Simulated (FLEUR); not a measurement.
# HgS (P3_221) in FLEUR: band structure with LDA

Aim: the band structure of HgS with LDA.

All numbers are computed with FLEUR MaX-R8.1 (later development tree); they aren't measurements. Logs are shortened: lines on timing, memory, paths and dates and some standing lists are left out, and cuts for length are marked.

**1. Starting point**

The structure is trigonal, space group P3_221 (No. 154). The conventional cell has a = 4.145 Å, b = 4.145 Å, c = 9.496 Å, α = 90.00°, β = 90.00°, γ = 120.00°. Hg (site symmetry 2) has 2 S at 2.37 Å as nearest neighbours. Around S (site symmetry 2) lie 2 Hg at 2.37 Å.

Measurements of this composition are mostly on another form, of space group No. 152.

**2. Band structure, LDA**

Contents of inp.xml:

```xml
<?xml version="1.0" encoding="UTF-8" standalone="no"?>
<fleurInput fleurInputVersion="0.39">
   <comment>
      HgS                                                                                                 
   </comment>
   <calculationSetup>
      <cutoffs Kmax="5.05" Gmax="15.7" GmaxXC="15.7" numbands="0"/>
      <scfLoop itmax="60" minDistance="0.00001" maxIterBroyd="15" imix="Anderson" alpha="0.05" precondParam="0.0" spinf="2.0" sdNocoIR="T"/>
      <coreElectrons ctail="T" frcor="F" kcrel="0" coretail_lmax="0"/>
      <xcFunctional name="vwn" relativisticCorrections="F"/>
      <magnetism jspins="1"/>
      <soc l_soc="F" theta="0.0" phi="0.0" spav="F"/>
      <expertModes spex="0" secvar="F"/>
      <geometryOptimization l_f="F" forcealpha="1.0" forcemix="BFGS" epsdisp="0.00001" epsforce="0.00001"/>
      <ldaU l_linMix="F" mixParam="0.05" spinf="1.0"/>
   </calculationSetup>
   <cell>
      <bzIntegration valenceElectrons="78.0" mode="hist" fermiSmearingEnergy="0.00183747">
         <kPointListSelection listName="default-1"/>
         <!-- k-points included here -->
         <xi:include xmlns:xi="http://www.w3.org/2001/XInclude" href="kpts.xml"> </xi:include>
      </bzIntegration>
      <!-- symmetry operations included here -->
      <xi:include xmlns:xi="http://www.w3.org/2001/XInclude" href="sym.xml"> </xi:include>
[... 36 lines left out ...]
         <lo type="SCLO" l="3" n="4" eDeriv="2"/>
      </species>
   </atomSpecies>
   <atomGroups>
      <atomGroup species="Mercury (Hg)">
         <relPos label="                   1">.2802000000 .2802000000 .0000000000</relPos>
         <relPos label="                   2">.0000000000 -.2802000000 1.000/3.000</relPos>
         <relPos label="                   3">-.2802000000 .0000000000 -1.000/3.000</relPos>
         <force calculate="T" relaxXYZ="TTT"/>
      </atomGroup>
      <atomGroup species="Sulfur (S)">
         <relPos label="                   4">-.4889000000 -.4889000000 1.000/2.000</relPos>
         <relPos label="                   5">.0000000000 .4889000000 -1.000/6.000</relPos>
         <relPos label="                   6">.4889000000 .0000000000 1.000/6.000</relPos>
         <force calculate="T" relaxXYZ="TTT"/>
      </atomGroup>
   </atomGroups>
   <output dos="F" band="F" slice="F">
      <checks vchk="F" cdinf="F"/>
      <bandDOS minEnergy="-.5*Htr" maxEnergy="0.5*Htr" sigma="0.015" storeEVData="T"/>
      <vacuumDOS vacdos="F" integ="F" star="F" nstars="0" locx1="0.0" locy1="0.0" locx2="0.0" locy2="0.0" nstm="0" tworkf="0.0"/>
      <unfoldingBand unfoldBand="F" supercellX="1" supercellY="1" supercellZ="1"/>
      <plotting iplot="0" polar="F">
         <plot TwoD="T" vec1="  1.0  0.0  0.0" vec2="  0.0  1.0  0.0" vec3="  0.0  0.0  1.0" zero="  0.0  0.0  0.0" file="plot"/>
      </plotting>
      <chargeDensitySlicing numkpt="0" minEigenval="0.0" maxEigenval="0.0" nnne="0" pallst="F"/>
      <specialOutput eonly="F"/>
      <moessbauerParams electricFieldGradient="T" isomerShift="T" coreHyperfine="T" valenceHyperfine="T"/>
      <magneticCircularDichroism mcd="F" energyLo="-10.0" energyUp="0.0"/>
   </output>
  <!-- We include the file relax.xml here to enable relaxations (see documentation) -->
  <xi:include xmlns:xi="http://www.w3.org/2001/XInclude" href="relax.xml"> <xi:fallback/> </xi:include>
</fleurInput>
```

Contents of crystal.txt:

```
HgS
&input cartesian=F /
4.1450000000  0.0000000000  0.0000000000
-2.0725000000  3.5896752987  0.0000000000
0.0000000000  0.0000000000  9.4960000000
1.8897261246
1.0 1.0 1.0

6
80 0.2802000000  0.2802000000  0.0000000000
80 0.0000000000  0.7198000000  0.3333333333
80 0.7198000000  0.0000000000  0.6666666667
16 0.5111000000  0.5111000000  0.5000000000
16 0.0000000000  0.4889000000  0.8333333333
16 0.4889000000  0.0000000000  0.1666666667

&kpt div1=8 div2=8 div3=3 gamma=T /
```

Contents of inp.xml (bands):

```
<?xml version="1.0" encoding="UTF-8" standalone="no"?>
<fleurInput fleurInputVersion="0.39">
   <comment>
      HgS                                                                                                 
   </comment>
   <calculationSetup>
      <cutoffs Kmax="5.05" Gmax="15.7" GmaxXC="15.7" numbands="0"/>
      <scfLoop itmax="60" minDistance="0.00001" maxIterBroyd="15" imix="Anderson" alpha="0.05" precondParam="0.0" spinf="2.0" sdNocoIR="T"/>
      <coreElectrons ctail="T" frcor="F" kcrel="0" coretail_lmax="0"/>
      <xcFunctional name="vwn" relativisticCorrections="F"/>
      <magnetism jspins="1"/>
      <soc l_soc="F" theta="0.0" phi="0.0" spav="F"/>
      <expertModes spex="0" secvar="F"/>
      <geometryOptimization l_f="F" forcealpha="1.0" forcemix="BFGS" epsdisp="0.00001" epsforce="0.00001"/>
      <ldaU l_linMix="F" mixParam="0.05" spinf="1.0"/>
   </calculationSetup>
   <cell>
      <bzIntegration valenceElectrons="78.0" mode="hist" fermiSmearingEnergy="0.00183747">
         <kPointListSelection listName="path-1"/>
         <!-- k-points included here -->
         <xi:include xmlns:xi="http://www.w3.org/2001/XInclude" href="kpts.xml"> </xi:include>
      </bzIntegration>
      <!-- symmetry operations included here -->
      <xi:include xmlns:xi="http://www.w3.org/2001/XInclude" href="sym.xml"> </xi:include>
      <bulkLattice scale="1.0">
[... 35 lines left out ...]
         <lo type="SCLO" l="3" n="4" eDeriv="2"/>
      </species>
   </atomSpecies>
   <atomGroups>
      <atomGroup species="Mercury (Hg)">
         <relPos label="                   1">.2802000000 .2802000000 .0000000000</relPos>
         <relPos label="                   2">.0000000000 -.2802000000 1.000/3.000</relPos>
         <relPos label="                   3">-.2802000000 .0000000000 -1.000/3.000</relPos>
         <force calculate="T" relaxXYZ="TTT"/>
      </atomGroup>
      <atomGroup species="Sulfur (S)">
         <relPos label="                   4">-.4889000000 -.4889000000 1.000/2.000</relPos>
         <relPos label="                   5">.0000000000 .4889000000 -1.000/6.000</relPos>
         <relPos label="                   6">.4889000000 .0000000000 1.000/6.000</relPos>
         <force calculate="T" relaxXYZ="TTT"/>
      </atomGroup>
   </atomGroups>
   <output dos="F" band="T" slice="F">
      <checks vchk="F" cdinf="F"/>
      <bandDOS minEnergy="-.5*Htr" maxEnergy="0.5*Htr" sigma="0.015" storeEVData="T"/>
      <vacuumDOS vacdos="F" integ="F" star="F" nstars="0" locx1="0.0" locy1="0.0" locx2="0.0" locy2="0.0" nstm="0" tworkf="0.0"/>
      <unfoldingBand unfoldBand="F" supercellX="1" supercellY="1" supercellZ="1"/>
      <plotting iplot="0" polar="F">
         <plot TwoD="T" vec1="  1.0  0.0  0.0" vec2="  0.0  1.0  0.0" vec3="  0.0  0.0  1.0" zero="  0.0  0.0  0.0" file="plot"/>
      </plotting>
      <chargeDensitySlicing numkpt="0" minEigenval="0.0" maxEigenval="0.0" nnne="0" pallst="F"/>
      <specialOutput eonly="F"/>
      <moessbauerParams electricFieldGradient="T" isomerShift="T" coreHyperfine="T" valenceHyperfine="T"/>
      <magneticCircularDichroism mcd="F" energyLo="-10.0" energyUp="0.0"/>
   </output>
  <!-- We include the file relax.xml here to enable relaxations (see documentation) -->
  <xi:include xmlns:xi="http://www.w3.org/2001/XInclude" href="relax.xml"> <xi:fallback/> </xi:include>
</fleurInput>
```

Potentials or basis: all-electron, FLAPW.

The run is started by

```console
$ inpgen -f crystal.txt -profile fastHighL
$ # inp.xml edited to the form shown
$ mpirun -n 4 fleur_MPI -pe_per_kpt 1
$ mpirun -n 4 fleur_MPI -pe_per_kpt 1   # second run, on inp.xml (bands)
```

Standard output:

```text
Welcome to FLEUR        (www.flapw.de)
      MaX-Release 8.1          (www.max-centre.eu)

 ========== k-point set info ==========
 Selected k-point list: default-1
 k-point list type: mesh
 8 x 8 x 3
 Number of k points: 25

 ------------Calculation Setup---------------------------
 Number of MPI-tasks      :            4
 Number of PE/node        :            4
 Number of OMP-threads    :            1
 Using exactly            1  PE per kpt
 Using exactly            1  PE per kpt
 Using exactly            1  PE per kpt
 k-points in parallel     :            4
 pe's per k-point         :            1
 No of k-point loops      :            6
 Using exactly            1  PE per kpt
 Info/Warning             : your k-point parallelism is not fully load-balanced
 Eigenvalue solver        :       lapack
 Number of basis functions:         2303
 Approximate size of matrices (H+S) per k-point:         0.158 GB
 --------------------------------------------------------
 Iteration:     1   Distance:      10.99555737 me/bohr^3
 Iteration:     2   Distance:       9.93591960 me/bohr^3
 Iteration:     3   Distance:       5.38126309 me/bohr^3
 Iteration:     4   Distance:       1.86796061 me/bohr^3
 Iteration:     5   Distance:       1.21075470 me/bohr^3
 Iteration:     6   Distance:       0.27859571 me/bohr^3
 Iteration:     7   Distance:       0.18066179 me/bohr^3
 Iteration:     8   Distance:       0.03660194 me/bohr^3
 Iteration:     9   Distance:       0.00882327 me/bohr^3
 Iteration:    10   Distance:       0.00678172 me/bohr^3
 Iteration:    11   Distance:       0.00140967 me/bohr^3
 Iteration:    12   Distance:       0.00029376 me/bohr^3
 Iteration:    13   Distance:       0.00025754 me/bohr^3
 Iteration:    14   Distance:       0.00005883 me/bohr^3
 Iteration:    15   Distance:       0.00001010 me/bohr^3
 Iteration:    16   Distance:       0.00000944 me/bohr^3

 ********************************************************************
 Run finished successfully
 Stop message:
   all done
 ********************************************************************
```

It took 20 min on 4 MPI ranks of Arm Neoverse V2, shared host.

Results:

| Quantity | Value |
| --- | --- |
| Free energy | -1636693.4756 eV |
| Band gap on the k mesh | 1.29 eV, indirect (least direct gap 1.32 eV) |
| Band gap along the path | 1.29 eV, indirect (least direct gap 1.32 eV) |
| Valence electrons inside the program's atomic spheres | Hg 17.30; S 3.65 (radii Hg 2.2, S 1.94 bohr) |

Levels at the corners of the path, in eV from the valence-band top:
| point | band 37 | band 38 | band 39 | band 40 | band 41 | band 42 |
| --- | --- | --- | --- | --- | --- | --- |
| Γ | -0.35 | -0.03 | -0.03 | 1.29 | 3.16 | 3.16 |
| M | -1.13 | -0.77 | -0.69 | 1.59 | 2.84 | 2.88 |
| K | -1.36 | -0.85 | -0.85 | 2.27 | 2.62 | 2.62 |
| Γ | -0.35 | -0.03 | -0.03 | 1.29 | 3.16 | 3.16 |
| A | -0.10 | -0.04 | -0.04 | 2.19 | 2.19 | 2.77 |
| L | -1.79 | -0.77 | -0.72 | 1.89 | 2.58 | 2.94 |
| H | -2.02 | -2.02 | -0.64 | 2.60 | 3.26 | 3.26 |
| A | -0.10 | -0.04 | -0.04 | 2.19 | 2.19 | 2.77 |
| L | -1.79 | -0.77 | -0.72 | 1.89 | 2.58 | 2.94 |
| M | -1.13 | -0.77 | -0.69 | 1.59 | 2.84 | 2.88 |
| K | -1.36 | -0.85 | -0.85 | 2.27 | 2.62 | 2.62 |
| H | -2.02 | -2.02 | -0.64 | 2.60 | 3.26 | 3.26 |

Core levels (eV from the Fermi level):
```csv
atom,levels
1 Hg,"1s1/2 -82979.6, 2s1/2 -14693.2, 2p1/2 -14099.4, 2p3/2 -12153.4, 3s1/2 -3483.3, 3p1/2 -3215.7, 3p3/2 -2784.8, 4s1/2 -762.4, 3d3/2 -2340.9, 3d5/2 -2248.5, 4p1/2 -647.8, 4p3/2 -543.4, 4d3/2 -355.9, 4d5/2 -336.5, 4f5/2 -94.8, 4f7/2 -90.6"
2 Hg,"1s1/2 -82979.6, 2s1/2 -14693.2, 2p1/2 -14099.4, 2p3/2 -12153.4, 3s1/2 -3483.3, 3p1/2 -3215.7, 3p3/2 -2784.8, 4s1/2 -762.4, 3d3/2 -2340.9, 3d5/2 -2248.5, 4p1/2 -647.8, 4p3/2 -543.4, 4d3/2 -355.9, 4d5/2 -336.5, 4f5/2 -94.8, 4f7/2 -90.6"
3 Hg,"1s1/2 -82979.6, 2s1/2 -14693.2, 2p1/2 -14099.4, 2p3/2 -12153.4, 3s1/2 -3483.3, 3p1/2 -3215.7, 3p3/2 -2784.8, 4s1/2 -762.4, 3d3/2 -2340.9, 3d5/2 -2248.5, 4p1/2 -647.8, 4p3/2 -543.4, 4d3/2 -355.9, 4d5/2 -336.5, 4f5/2 -94.8, 4f7/2 -90.6"
4 S,"1s1/2 -2390.2, 2s1/2 -204.1, 2p1/2 -150.7, 2p3/2 -149.4"
5 S,"1s1/2 -2390.2, 2s1/2 -204.1, 2p1/2 -150.7, 2p3/2 -149.4"
6 S,"1s1/2 -2390.2, 2s1/2 -204.1, 2p1/2 -150.7, 2p3/2 -149.4"
```

Caveat: spin-orbit coupling is left out, which moves the levels of the heavy elements. Expect the measured gap to be larger: semilocal functionals such as LDA lack the derivative discontinuity.
